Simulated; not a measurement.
# KMnF3

**The experiment.** The Crystallography Open Database holds a measured cell of cubic KMnF3 (space group Pm-3m) at 298 K (2004, doi:10.1107/S0108768104009437): a = 4.189 Å, 14.71 Å³/atom.

Computed with an electronic-structure code (plane waves, PAW, 500 eV cutoff): r²SCAN, scalar-relativistic, collinear spin, 6×6×6 k-mesh, Gaussian smearing of 0.05 eV; PAW files: the program's generated set soft_2.

```
K Mn F
1.0
     4.18633    0.00000    0.00000
     0.00000    4.18633    0.00000
     0.00000    0.00000    4.18633
K Mn F
1 1 3
Cartesian
  2.0932 2.0932 2.0932
  0.0000 0.0000 0.0000
  2.0932 0.0000 0.0000
  0.0000 2.0932 0.0000
  0.0000 0.0000 2.0932
```

The chain of runs began from a measured cell (COD), expanded in volume.

Magnetic state: ferromagnetic, site spin moments Mn 4.23; F 0.07 μB.

The cell above was scaled in volume, its shape and atoms being fixed by the lattice's symmetry. Energies are counted from the cell above.

The cell is relaxed to zero pressure at this level.

| V (Å³/atom) | ΔE (meV/atom) | P from the stress (GPa) |
| --- | --- | --- |
| 14.086 | 5.78 | 3.26 |
| 14.380 | 1.39 | 1.54 |
| 14.673 | 0.00 | 0.01 |
| 14.967 | 1.26 | -1.36 |
| 15.260 | 4.89 | -2.58 |
| 15.701 | 14.23 | -4.18 |

Q: Do the energies and the pressures agree? Compare −ΔE/ΔV between neighbouring points (1 meV/Å³ = 0.1602 GPa) with the mean of their pressures.

A: 
```json
{"interval (Å³/atom)": "14.09 to 14.38", "−ΔE/ΔV (GPa)": "2.4", "mean P (GPa)": "2.4"}
{"interval (Å³/atom)": "14.38 to 14.67", "−ΔE/ΔV (GPa)": "0.8", "mean P (GPa)": "0.8"}
{"interval (Å³/atom)": "14.67 to 14.97", "−ΔE/ΔV (GPa)": "-0.7", "mean P (GPa)": "-0.7"}
{"interval (Å³/atom)": "14.97 to 15.26", "−ΔE/ΔV (GPa)": "-2.0", "mean P (GPa)": "-2.0"}
{"interval (Å³/atom)": "15.26 to 15.70", "−ΔE/ΔV (GPa)": "-3.4", "mean P (GPa)": "-3.4"}
```
They differ by 0.02 GPa at most.

Q: What do the two routes give for V0, B0 and B0′?

A: A third-order Birch–Murnaghan fit of the energies: V0 = 14.68 Å³/atom, B0 = 72 GPa, B0′ = 4.8. A polynomial of P in ln V, with B = −dP/d ln V at P = 0: V0 = 14.68 Å³/atom, B0 = 72 GPa, B0′ = 4.6.

B0·V0 = 72.5 GPa × 14.68 Å³ = 6.64 eV/atom sets the scale: near the minimum ΔE ≈ ½ B0 V0 x², with x = V/V0 − 1, and a pressure of 0.7 GPa squeezes the volume by about 1 %. At the ends of the curve: x = −4.0 % predicts 5.3 meV/atom and the run gives 5.8; x = +7.0 % predicts 16.2 meV/atom and the run gives 14.2. Compression costs more and expansion less than the parabola says, since the crystal stiffens as it shrinks; B0′ measures that.

**Against experiment.** r²SCAN gives 4.186 Å and 14.67 Å³/atom, −0.2 % in volume (−0.1 % in length) from the database's cell. Agreement this close is partly luck: the calculation is for a static lattice, the crystal has zero-point motion and thermal expansion, roughly 1.2 to 2.9 % in volume at 298 K by Grüneisen's rule, γ·3k_BT/(B0·V0) with γ of 1 to 2.5.

The run wasn't fully tested for a lower electronic state. Site moments are of spin, integrated over atomic spheres. Only parallel moments were tried, so the real magnetic order may be another.

Time and hardware: 6 of the runs behind this (inputs of 5 atoms) took 6.4 to 19 s of wall time each (median 6.7 s), on 4 threads of Arm Neoverse V2. Launch command: `dft run input.yaml --threads 4 --pin off --max-ram 7168MiB --backend cpu --events-out ev --progress --plain --runs-dir out`. The hosts were shared, and the program was a development build.
